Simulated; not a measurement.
**AlRh: moving Rh off its site**

AlRh, Pm-3m, a = 2.977 Å (as given, not relaxed at this level: -1.1 GPa). The structure is a Materials Project entry; whether it is the stable form wasn't checked. The program: PBEsol, PAW, 420 eV, Γ-centred 16×16×16 mesh on 2 atoms, Gaussian smearing 0.15 eV; no spin polarisation.

```
Al Rh
1.0
     2.97732    0.00000    0.00000
     0.00000    2.97732    0.00000
     0.00000    0.00000    2.97732
Al Rh
1 1
Direct
  0.00000 0.00000 0.00000
  0.50000 0.50000 0.50000
```

Atom 2 (Rh) moves by x along the unit vector (0.707, -0.707, 0.000), with its periodic images; all else is held. y is the free energy of the cell over the start, F the force along the path summed over the moved atoms. Symmetry makes y even in x.

```
 x (Å) y (meV) F (eV/Å)
-0.200    132.8      1.38
-0.100        ?         ?
 0.000      0.0      0.00
 0.050      8.0     -0.32
 0.150     73.5     -1.00
 0.175    100.8     -1.19
```

Problem. Fit y = c2 x² + c4 x⁴ to the energies of the other rows, give the force constant, and predict energy and force of the missing row.

Solution. Least squares on the rows shown. y = 3198 x² + 3056 x⁴. The force constant is 2 c2 = 6.40 eV/Å² (for all images moving together, not for a lone atom). With two atoms in a cubic cell this is the optical mode at Γ (in a metal it hangs on mesh and smearing): ω = 521.5 √(2 c2/μ) = 285 cm⁻¹ for μ = 21.38 u. The force −dy/dx at the missing row is 0.65 eV/Å (computed 0.65). At x = -0.100 the fit asked for gives 32.3 meV. The run gave 32.3 meV, the same to the digits shown.

Run times: 6 of the runs behind this (PBEsol single point; inputs of 2 atoms) needed 3.3 to 20 s of wall time each (median 20 s), on one thread (processor not recorded). Launch command: `dft run input.yaml --threads 1 --pin off --max-ram 1228MiB --backend cpu --events-out ev --progress --plain --runs-dir out`. The program was a development build.
